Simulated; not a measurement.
An input for a plane-wave PAW code:

```yaml
crystal:
  lattice:
    - [3.843814745, 0.0, 0.0]
    - [-1.9219073725, 3.3288412166, 0.0]
    - [0.0, 0.0, 6.6445498623]
  atoms:
    - { symbol: Mg, position: [0.0, 0.0, 0.0] }
    - { symbol: Br, position: [0.3333333333, 0.6666666667, 0.2277581274] }
    - { symbol: Br, position: [0.6666666667, 0.3333333333, 0.7722418726] }
basis:
  ecutwfc: 420
  ecutrho_ratio: 4
kpoints:
  mp_grid: { grid: [10, 10, 6] }
hamiltonian:
  xc: pbesol
scf:
  occupations: { method: gaussian, width: 0.05 }
output:
  forces: true
  stress: true
  eigenvalues: true
relax:
  f_tol: 0.01
  max_steps: 40
  cell: { stress_tol: 0.1, fix: [volume] }
```

Launched as:
```sh
dft run input.yaml --threads 4 --pin off --max-ram 4096MiB --backend cpu --events-out ev --progress --plain --runs-dir out
```

The chain of runs began from a cell as deposited in COD, expanded in volume. Of that entry: the entry's cell lengths or inner coordinates differ somewhat from later room-temperature determinations.

Task: What will the run give?

Result: Energy lowered by 1.1 meV/atom, pressure -0.1 GPa, gap on the mesh 4.42 eV (PBEsol, scalar-relativistic).

Task: About how long does the run take on 4 threads of AMD EPYC (Zen 3), with other jobs on the host, and how much memory does it need?

Result: About 23 s, with a peak of 0.45 GiB.

Output, machine lines left out:

```
Pseudopotentials: kind: paw
Pseudopotential: Mg, paw, valence charge 10, recommended cutoff 420 eV (normal), Mg.paw
Pseudopotential: Br, paw, valence charge 7, recommended cutoff 420 eV (normal), Br.paw
Crystal: 3 atoms, lattice volume = 85.020 Å³
Basis set: ecut = 420 eV, 1631 PW (Γ), exchange–correlation on 54×54×90 points (8 copies of the dense FFT grid, shifted against one another)
Bands: 16, of which v1, the nominal top of the filled ones, is band 12 counted from 1 (11 counted from 0)
Symmetry: 12 space group operations
Space group: P-3m1 (ITA 164), of the structure as read, at distance tolerance 4.4e-5 Å
k-points: 72 of 600
Initial density: superposition of atomic densities (neutral atoms: chi_scale 0, normalization atom), corrected by the library's trained network
Initial wavefunctions: pseudopotential atomic-orbital guess
Functional: x = pbesol(κ = 0.804, μ = 0.12346), c = pbesol(β = 0.046)
```

```
SCF iter   1: F=—  HF=-7389.517036 eV  |F-HF|=—  |Δ(HF+E_count)|=         —  Δρ=1.94e-3  dr2=3.78e-3
SCF iter   2: F=—  HF=-7389.515971 eV  |F-HF|=—  |Δ(HF+E_count)|=   1.06e-3  Δρ=9.83e-4  dr2=9.78e-4
SCF iter   3: F=—  HF=-7389.515915 eV  |F-HF|=—  |Δ(HF+E_count)|=   5.64e-5  Δρ=2.19e-4  dr2=2.50e-5
SCF iter   4: F=—  HF=-7389.515936 eV  |F-HF|=—  |Δ(HF+E_count)|=   2.10e-5  Δρ=5.84e-5  dr2=3.57e-6
SCF iter   5: F=-7389.515939 eV  HF=-7389.515939 eV  |F-HF|=2.26e-7  |Δ(HF+E_count)|=   2.83e-6  Δρ=9.31e-6  dr2=7.77e-8
SCF iter   6: F=-7389.515939 eV  HF=-7389.515939 eV  |F-HF|=8.51e-9  |Δ(HF+E_count)|=   2.50e-7  Δρ=1.45e-6  dr2=2.43e-9
SCF 1 converged in 6 iterations: F = -7389.515939 eV  dr2 = 2.43e-9
relax step   1: F+E_penalty+E_count = -7389.51593889 eV  Δ(F+E_penalty+E_count) = +0.000e0 eV  max|allowed force component| = 1.092e-1 eV/Å  Δτ_max = 0.0000 Å  P = -0.699 GPa  Ω = 85.020 Å³  fix = [volume]  reactions: volume -0.699 GPa  (6 SCF iters, dr2 threshold 1.00e-7 eV, accepted)
SCF iter   1: F=—  HF=-7389.517035 eV  |F-HF|=—  |Δ(HF+E_count)|=         —  Δρ=1.00e-3  dr2=8.90e-4
SCF iter   2: F=—  HF=-7389.516829 eV  |F-HF|=—  |Δ(HF+E_count)|=   2.06e-4  Δρ=5.41e-4  dr2=2.75e-4
...
SCF 2 converged in 5 iterations: F = -7389.516778 eV  dr2 = 2.36e-8
SCF 3 converged in 4 iterations: F = -7389.518955 eV  dr2 = 1.58e-7
SCF 4 converged in 4 iterations: F = -7389.519190 eV  dr2 = 5.57e-9
...
SCF iter   2: F=—  HF=-7389.519190 eV  |F-HF|=—  |Δ(HF+E_count)|=   2.76e-5  Δρ=7.79e-6  dr2=5.18e-9
SCF iter   3: F=—  HF=-7389.519191 eV  |F-HF|=—  |Δ(HF+E_count)|=   1.28e-6  Δρ=3.18e-6  dr2=1.16e-9
SCF iter   4: F=-7389.519191 eV  HF=-7389.519191 eV  |F-HF|=1.23e-9  |Δ(HF+E_count)|=   2.51e-7  Δρ=3.84e-7  dr2=8.58e-11
SCF 5 converged in 4 iterations: F = -7389.519191 eV  dr2 = 8.58e-11
```

```
SCF converged after 4 iterations
Free energy (F): -7389.519191 eV
E sigma→0 (E₀):  -7389.519191 eV
Fermi energy:    4.073429 eV
--- Per-component energies (eV) ---
  E_band       = -416.715788
  E_kinetic    = 343.976121
  E_local      = -2558.639490  (includes V_loc(G=0)·N_el)
  E_nonlocal   = 237.347555
  E_hartree    = 928.783969
  E_xc         = -552.639590
  E_vxc        = -246.019059  (∫ρ·V_xc dr)
  E_paw        = -4687.363313  (= ΣΔE_a)
  E_vpaw       = -50.948872  (= ΣTr[D̂ρ^β])
  E_aug_tail   = -0.000006  (compensation charges beyond the density's cutoff)
  E_ewald      = -1101.227839
  E_core_change = 0.243403  (= ΣΔE_core)
  E_smearing   =  0.000000  (= −TS)
--- Forces (eV/Å), atoms counted from 1 ---
  atom   1  Mg     0.00000000     0.00000000     0.00000000
  atom   2  Br     0.00000000     0.00000000    -0.00464091
  atom   3  Br     0.00000000     0.00000000     0.00464091
--- Stress (GPa, compression-positive) ---
       -0.167047       0.000000       0.000000
        0.000000      -0.167047       0.000000
        0.000000       0.000000      -0.088169
  P = ⅓ Tr σ = -0.1408 GPa (-1.408 kbar)
--- Relaxed structure (4 steps of the walk, 4 accepted, 1 SCFs on fresh bases) ---
  F+E_penalty+E_count = -7389.51919105 eV   max|allowed force component| = 4.641e-3 eV/Å   (the final SCF, on the basis selected at the relaxed cell)
  cell:  # Å, volume = 85.0200 Å³
    - [3.82641, 0.00000, 0.00000]
    - [-1.91320, 3.31377, 0.00000]
    - [0.00000, 0.00000, 6.70515]
  atoms:
    - { symbol: Mg, position: [0.00000, 0.00000, 0.00000] }
    - { symbol: Br, position: [0.33333, 0.66667, 0.22400] }
    - { symbol: Br, position: [0.66667, 0.33333, 0.77600] }
```

Kohn–Sham gaps of semilocal functionals lie under measured ones, often by a third or more. The structure is built of weakly bound layers, and this functional has no dispersion term, so their spacing and all that hangs on it (volume, the soft elastic constants, low modes, dielectric constants) are poorly given.
